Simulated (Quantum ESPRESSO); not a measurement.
CaS (Oldhamite):

```
CELL_PARAMETERS angstrom
0.00000 2.84300 2.84300
2.84300 0.00000 2.84300
2.84300 2.84300 0.00000
ATOMIC_POSITIONS crystal
Ca 0.00000 0.00000 0.00000
S 0.50000 0.50000 0.50000
```

Program: Quantum ESPRESSO 7.5. Alike in all runs: task dielectric tensor; no spin polarisation; cell as given; cutoff (eV) 612; smearing fermi-dirac 0.05 eV.

Q: Order these runs on this cell by their pressure, lowest first.
A. level LDA; potentials or basis GBRV 1.5 LDA; k mesh 2 × 2 × 2; form of the LDA correlation PZ81; mesh quality coarse
B. level BLYP; potentials or basis GBRV 1.5 PBE; k mesh 6 × 6 × 6, shifted; mesh quality not flagged
C. level LDA; potentials or basis GBRV 1.5 LDA; k mesh 6 × 6 × 6, shifted; form of the LDA correlation PZ81; mesh quality not flagged

A: C (-3.9 GPa), A (-0.6 GPa), B (3.1 GPa).

Caveats: some runs use coarse meshes; the cell is more than 3 GPa from zero pressure, which shifts response properties (some runs); the potentials were made for another functional, which shifts forces and pressure (some runs).

Time and hardware: 3 timed runs behind this (inputs of 2 atoms) took 22 to 95 s of wall time each, on one thread of Intel Xeon 6975P-C (Granite Rapids). The hosts were shared, so the times are rough.
